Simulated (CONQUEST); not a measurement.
The system is GeSe.

```
Se Ge
1.0
     3.82000    0.00000    0.00000
     0.00000    4.38000    0.00000
     0.00000    0.00000   10.79000
Se Ge
4 4
Direct
  0.25738 0.50945 0.14429
  0.24965 0.99825 0.64440
  0.74077 0.00189 0.34970
  0.74619 0.48771 0.84708
  0.25006 0.11325 0.87801
  0.25097 0.39055 0.37794
  0.76046 0.61234 0.61839
  0.75127 0.89092 0.12025
```

The cell isn't the ideal one: atoms moved at random, drawn with an rms of 0.05 Å.

Base run:

```yaml
Program: CONQUEST 1.3
Functional: PBE
Potentials_or_basis: PseudoDojo NC PBE, DZP, multi-site functions of range 10 bohr, grid cutoff 120 Ha
k_mesh: 7 × 6 × 3
Occupations: fermi-dirac, width 0.05 eV
Spin: no spin polarisation
```

Its results: band gap on the k mesh 0.70 eV, indirect (least direct gap 0.76 eV); pressure 5.7 GPa; largest force 0.843 eV/Å.

**Question.** The run is repeated on the same cell with these changes: potentials or basis from PseudoDojo NC PBE, DZP, multi-site functions of range 10 bohr, grid cutoff 120 Ha to PseudoDojo NC PBE, DZP, multi-site functions of range 6.5 bohr, grid cutoff 120 Ha. What comes out?

**Answer.** Band gap on the k mesh 0.58 eV, indirect (least direct gap 0.64 eV); pressure 6.6 GPa; largest force 0.824 eV/Å.

Caveats: multi-site functions contract the basis, which raises the energy a little and makes forces and stress less exact; an odd mesh through Γ misses points on the zone boundary, where band edges often lie; the basis of atomic orbitals isn't converged, which shifts pressures, moduli and gaps.

Time and hardware: of two timed runs behind this (PBE single point), the shorter took 95 s of wall time and the longer 2.6 min, on one thread of Intel Xeon 6975P-C (Granite Rapids). Launch command: `Conquest`. The hosts were shared with other jobs.
